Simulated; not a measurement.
Clean, relaxed (110) surface of Ti, space group Im-3m (No. 229) (top face towards +c; atoms held fixed, by place in the list: 1, 2, 3, 4, 5, 6, 7, 8):

```yaml
crystal:
  lattice:
    - [5.53356, 0.00000, 0.00000]
    - [-1.84452, 5.21709, 0.00000]
    - [0.00000, 0.00000, 23.77720]
  atoms:
    - { symbol: Ti, position: [0.25000, 0.25000, 0.35749] }
    - { symbol: Ti, position: [0.25000, 0.75000, 0.35749] }
    - { symbol: Ti, position: [0.75000, 0.25000, 0.35749] }
    - { symbol: Ti, position: [0.75000, 0.75000, 0.35749] }
    - { symbol: Ti, position: [0.50000, 0.50000, 0.45250] }
    - { symbol: Ti, position: [0.50000, 0.00000, 0.45250] }
    - { symbol: Ti, position: [0.00000, 0.50000, 0.45250] }
    - { symbol: Ti, position: [0.00000, 0.00000, 0.45250] }
    - { symbol: Ti, position: [0.75000, 0.75000, 0.55102] }
    - { symbol: Ti, position: [0.75000, 0.25000, 0.55102] }
    - { symbol: Ti, position: [0.25000, 0.75000, 0.55102] }
    - { symbol: Ti, position: [0.25000, 0.25000, 0.55102] }
    - { symbol: Ti, position: [0.00000, 0.00000, 0.64113] }
    - { symbol: Ti, position: [0.00000, 0.50000, 0.64113] }
    - { symbol: Ti, position: [0.50000, 0.00000, 0.64113] }
    - { symbol: Ti, position: [0.50000, 0.50000, 0.64113] }
```

Level of theory: DFT PBE+D3(BJ), scalar-relativistic, plane waves, PAW. Plane waves to 420 eV, a k mesh through Γ of 6×6×1 on the computed 16-atom cell and Gaussian smearing (0.10 eV); no spin polarisation. The cell repeats along c with a dipole correction in the vacuum.

H$_{2}$S is adsorbed on the top face, one adsorbate per 28.9 Å², and relaxed from 2 starting sites (fractions of a and b). The adsorption energy is E(slab + adsorbate) − E(slab) − E(free adsorbate, spin-polarised where open-shell). Heights count from the highest slab atom after relaxation. Δφ is the top face's. Δp counts per cell along +c. Bonded neighbours lie within 1.25 times the sum of covalent radii (1.35 for H) and, on that scale, within 12 % of the closest. With the adsorbate the cell is lengthened along c to keep the vacuum.

| start | ends at | E_ads (eV) | height (Å) | shortest contact | Δφ (eV) | Δp (e·Å) | whole? |
| --- | --- | --- | --- | --- | --- | --- | --- |
| top (Ti) at (0.00, 0.00) | (0.04, 0.05), 1 bonded neighbour (Ti), largest slab move 0.6 Å | -1.25 | 2.53 | S–Ti 2.54 Å | -1.28 | +0.209 | yes |
| hollow (Ti-Ti-Ti) at (0.17, 0.83) | (0.24, 0.77), 3 bonded neighbours (Ti), largest slab move 0.5 Å | -5.85 | 1.57 | H–Ti 1.88 Å | +0.54 | -0.086 | no, it splits |

Among the sites tried, the lowest end comes from the hollow (Ti-Ti-Ti) at (0.17, 0.83) start; other sites may lie lower.

Each end is the local minimum or symmetric point that its start leads to. This isn't the usual crystal structure of Ti. The slab is only 6.8 Å thick, so the energies aren't converged with thickness.

Wall-clock times, where recorded: PBE+D3(BJ) cell relaxation, 1.1 s on 4 threads; PBE+D3(BJ) relaxation (4 runs, 3 to 19 atoms), 29 s to 29 min each on 1 to 4 threads. They ran on Arm Neoverse V1 or Intel Xeon 6975P-C (Granite Rapids), where recorded. Launch command of the longest: `dft run input.yaml --threads 4 --pin off --max-ram 10240MiB --backend cpu --events-out ev --progress --plain --runs-dir out`. The times give a sense of scale, and aren't a controlled comparison. Some hosts were shared, so the times are rough. The program was a development build.
